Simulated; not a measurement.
BiRh:

```
Bi Rh
1.0
     4.09400    0.00000    0.00000
    -2.04700    3.54551    0.00000
     0.00000    0.00000    5.66300
Bi Rh
2 2
Direct
  0.66667 0.33333 0.75000
  0.33333 0.66667 0.25000
  0.00000 0.00000 0.50000
  0.00000 0.00000 0.00000
```

```yaml
Program: an electronic-structure code
Task: single point
Functional: PBE
Potentials_or_basis: built-in PAW
Cutoff: "420 eV (not typed: the program's choice for these potentials)"
k_mesh: 8 × 8 × 5
Occupations: fermi-dirac, width 0.05 eV
Spin: no spin polarisation
```

On this cell: pressure 6.3 GPa; largest force under 0.003 eV/Å; band gap on the k mesh none (metal or under the smearing width).

The same run follows on a disturbed copy (atoms moved at random, drawn with an rms of 0.05 Å):

```
CELL_PARAMETERS angstrom
4.09400 0.00000 0.00000
-2.04700 3.54551 0.00000
0.00000 0.00000 5.66300
ATOMIC_POSITIONS crystal
Bi 0.65438 0.33491 0.73908
Bi 0.33395 0.65684 0.25007
Rh 0.00038 0.00494 0.50531
Rh 0.01066 0.00266 0.00383
```

What does the disturbed cell give?

The energy (extrapolated to zero smearing) moves by +14.4 meV/atom; pressure 6.8 GPa; largest force 0.841 eV/Å; band gap on the k mesh none (metal or under the smearing width).

Forces on the atoms (eV/Å):
```
Bi   0.577  0.062  0.609
Bi  -0.131  0.415 -0.159
Rh  -0.196 -0.242 -0.321
Rh  -0.250 -0.236 -0.130
```

Stress tensor (GPa, compression positive):
```
6.32 1.26 0.27
1.26 7.59 0.02
0.27 0.02 6.36
```

Caveats: spin-orbit coupling is left out, which moves the levels of the heavy elements.

Of two timed runs behind this (PBE single point; inputs of 4 atoms), the shorter needed 2.3 s of wall time and the longer 20 s, on 2 threads of Arm Neoverse V1. Launch command: `dft run input.yaml --threads 2 --pin off --max-ram 5120MiB --backend cpu --events-out ev --progress --plain --runs-dir out`. The hosts were shared, so the times are rough. The program was a development build.
